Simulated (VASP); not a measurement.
Runs of VASP 6.6.1 on LiTaF6. It takes space group R-3 (No. 148, trigonal). The conventional cell has a = 5.169 Å, b = 5.169 Å, c = 13.578 Å, α = 90.00°, β = 90.00°, γ = 120.00°. Around Ta (site symmetry -3) lie 6 F at 1.91 Å. Around F (site symmetry 1) lie 1 Ta at 1.91 Å and 1 Li at 1.99 Å. Li (site symmetry -3) has 6 F at 1.99 Å as nearest neighbours. The cell comes from a database or a generator and needn't be the stable form of this composition.

```csv
task,level,potentials or basis,spin,U,fixed moment (μB),cell,cutoff (eV),smearing,gap on the mesh (eV),largest force (eV/Å)
electrostatic potential,LDA+U,"VASP PAW LDA potentials, release 64 (Ta_sv_GW, F_GW, Li_GW)",off,Ta d U = 3.5 eV,-,"atoms moved at random, drawn with an rms of 0.15 Å",550,gaussian 0.05 eV,5.98,10.29
single point,RPBE,"VASP PAW PBE potentials, release 64 (Ta_pv, F, Li_sv)",off,-,-,as given,520,gaussian 0.05 eV,(b),0.39
band structure,revPBE,"VASP PAW PBE potentials, release 64 (Ta_pv, F, Li_sv)",off,-,-,as given,520,fermi-dirac 0.02 eV,6.47,0.33
single point,PBE+D3(BJ),"VASP PAW PBE potentials, release 64 (Ta_sv_GW, F_GW, Li_sv_GW)","collinear, ferromagnetic start",-,1,as given,600,fermi-dirac 0.1 eV,-,(a)
```

Alike in all rows: k mesh 6 × 6 × 6.

Problem. Estimate the missing entries.

Solution. (a) 1.27; (b) 6.48.

Caveats: spin-orbit coupling is left out, which moves the levels of the heavy elements (some runs); the PAW data sets were made with another functional, which shifts forces and pressure a little (some runs); the total moment is fixed, so each spin has its own Fermi level (some runs); forces of over 1 eV/Å show positions far from the minimum, so gaps and moduli don't describe the material at rest (some runs).

A k mesh can miss the band edges, and the runs leave out spin-orbit coupling on Ta.

The runs don't all hold the same shells in valence.

Cost: 4 timed runs behind this (inputs of 8 atoms) took 95 s to 12 min of wall time each, on one MPI rank of Intel Xeon Platinum 8559C (Emerald Rapids). Among them: RPBE single point, 95 s; revPBE band structure, 4.3 min; PBE+D3(BJ) single point, 12 min. This isn't a like-for-like benchmark. The hosts were shared, so the times are rough.
